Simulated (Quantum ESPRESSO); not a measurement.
A run of Quantum ESPRESSO 7.5 is set up as follows.

File run.py:

```python
import numpy as np
from ase.calculators.espresso import Espresso, EspressoProfile
from ase.io import read

atoms = read('K.xyz')

input_data = {
    'control': {'calculation': 'scf', 'prefix': 'pwscf', 'outdir': './tmp', 'tprnfor': True, 'tstress': True, 'disk_io': 'nowf'},
    'system': {'ecutwfc': 60.0, 'ecutrho': 480.0, 'nbnd': 10, 'occupations': 'smearing', 'smearing': 'fd', 'degauss': 0.00367493},
    'electrons': {'conv_thr': 2e-10, 'electron_maxstep': 120, 'mixing_beta': 0.5},
}
pseudopotentials = {'K': 'K.pbe-spn-kjpaw_psl.1.0.0.UPF'}
profile = EspressoProfile(command='pw.x', pseudo_dir='pseudo')
dft = Espresso(profile=profile, input_data=input_data, pseudopotentials=pseudopotentials, kpts=(7, 7, 7), koffset=(0, 0, 0))
atoms.calc = dft

print(f'energy {atoms.get_potential_energy():.8f} eV')
print('forces (eV/A)')
print(np.round(atoms.get_forces(), 6))
print('stress (eV/A^3, Voigt)')
print(np.round(atoms.get_stress(), 8))
print(f'Fermi level {dft.get_fermi_level():.4f} eV')
```

Contents of K.xyz:

```xyz
1
Lattice="-0.0282906700 3.2592927700 3.4151281400 3.3008052400 -0.0287770900 3.4156145600 3.4054608800 3.3644348300 -0.1334327300" Properties=species:S:1:pos:R:3 pbc="T T T"
K      0.0000000000      0.0000000000      0.0000000000
```

Potentials or basis: SSSP 1.3 efficiency PBE.

The run is started by

```bash
$ OMP_NUM_THREADS=1 python run.py
```

Problem. What does it give for the band gap on the k mesh?

Solution. None (metal or under the smearing width).

Problem. What does it give for the pressure?

Solution. -0.2 GPa.

Stress tensor (GPa, compression positive):
```
-0.16 -0.09  0.11
-0.09 -0.14  0.12
 0.11  0.12 -0.26
```

Time and hardware: the PBE single point behind this took 89 s of wall time on one thread of Intel Xeon 6975P-C (Granite Rapids). The host was shared with other jobs, which can slow a run.
